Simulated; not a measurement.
# RbPH2O4 — ⁸⁵Rb nuclear quadrupole resonance

Cell: a computed structure from the Materials Project (it need not be an observed phase), taken as it stands.

Space group Fdd2 (No. 43); a = 10.7068, b = 10.7579, c = 7.2231 Å.

| site | Wyckoff | site symmetry | x | y | z |
| --- | --- | --- | --- | --- | --- |
| Rb | 8a | ..2 | 0.5000 | 0.5000 | 0.7652 |
| H | 16b | 1 | 0.3191 | 0.4590 | 0.3823 |
| P | 8a | ..2 | 0.5000 | 0.5000 | 0.2485 |
| O9 | 16b | 1 | 0.6363 | 0.7212 | 0.6298 |
| O13 | 16b | 1 | 0.2211 | 0.8652 | 0.8877 |

One atom of each set is listed; the run and its k-mesh use a cell of 16 atoms with edges of 6.48, 6.46, 7.59 Å.

Computed with an electronic-structure code: DFT, r2SCAN, plane waves and PAW, scalar-relativistic, 500 eV cutoff, Γ-centred 5×5×5 k-points, Fermi–Dirac smearing 0.02 eV.

⁸⁵Rb: I = 5/2, Q = 276.0 mb (year-2017 value). Static lattice, zero field.

Problem. The simulated lines lie at 3.87, 5.51 MHz. What are |C_Q|, η and |V_zz| at Rb?

Solution. For I = 5/2 and η = 0 the lines are 3|C_Q|/20 and twice that; η pulls their ratio below 2. Here |C_Q| = 19.5 MHz, η = 0.59 and |V_zz| = 2.92 × 10²¹ V/m². The calculation gives V_zz negative; the lines don't show the sign. The site has 8 O at 2.91–3.05 Å.

The largest force is 0.3 eV/Å, so the atoms aren't at the calculated equilibrium and relaxing them would move these values. Without spin–orbit coupling (the program notes it for Rb) the gradients can shift by some per cent, and by up to a factor of two, as the program warns.

Run time: the run behind this (16 atoms in its input) needed 93 s (wall time) on one thread of Arm Neoverse V1. Launch command: `dft run input.yaml --threads 1 --pin off --max-ram 2560MiB --backend cpu --events-out ev --progress --plain --runs-dir out`. The host was shared, so the time is rough. The program was a development build.
